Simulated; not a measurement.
# 85Rb nuclear quadrupole resonance in RbPH2O4

Cell: a computed structure from the Materials Project (it need not be an observed phase), taken as it stands.

```cif
data_RbPH2O4
_symmetry_space_group_name_H-M 'I-42d'
_symmetry_Int_Tables_number 122
_cell_length_a 7.6300
_cell_length_b 7.6300
_cell_length_c 7.4806
_cell_angle_alpha 90.000
_cell_angle_beta 90.000
_cell_angle_gamma 90.000
loop_
_atom_site_label
_atom_site_type_symbol
_atom_site_symmetry_multiplicity
_atom_site_Wyckoff_symbol
_atom_site_fract_x
_atom_site_fract_y
_atom_site_fract_z
Rb Rb 4 b 0.0000 0.0000 0.5000
H H 8 d 0.3651 0.2500 0.6250
P P 4 a 0.0000 0.0000 0.0000
O O 16 e 0.8594 0.9082 0.1181
```

One atom of each set is listed; the run and its k-mesh use a cell of 16 atoms with edges of 6.56, 6.56, 6.56 Å.

Method: Kohn–Sham DFT, r2SCAN, plane waves and PAW, scalar-relativistic, 500 eV cutoff, Γ-centred 4×4×4 k-points, Fermi–Dirac smearing 0.02 eV.

85Rb: I = 5/2, Q = 276.0 mb (year-2017 value). Static lattice, zero field.

(1) At which frequencies do the 85Rb NQR lines lie?

(2) And for ⁸⁷Rb (I = 3/2, Q = 133.5 mb) on Rb?

Results:

(1) For I = 5/2 and η = 0 the lines are 3|C_Q|/20 and twice that; η pulls their ratio below 2.

```json
{"site": "Rb", "atoms": "2", "V_zz (10²¹ V/m²)": "-2.29", "C_Q (MHz)": "-15.3", "η": "0.00", "line frequencies (MHz)": "2.30, 4.59"}
```

(2) C_Q scales with Q to -7.40 MHz, with lines at 3.70 MHz.

An axis of threefold or higher order runs through Rb, so V_zz lies along it and η is zero.

The largest force is 0.4 eV/Å, so the atoms aren't at the calculated equilibrium and relaxing them would move these values. Without spin–orbit coupling (the program notes it for Rb) the gradients can shift by some per cent, and by up to a factor of two, as the program warns.

The run behind this (16 atoms in its input) needed 40 s of wall time on one thread of Arm Neoverse V1. Launch command: `dft run input.yaml --threads 1 --pin off --max-ram 2560MiB --backend cpu --events-out ev --progress --plain --runs-dir out`. The host was shared, and the program was a development build.
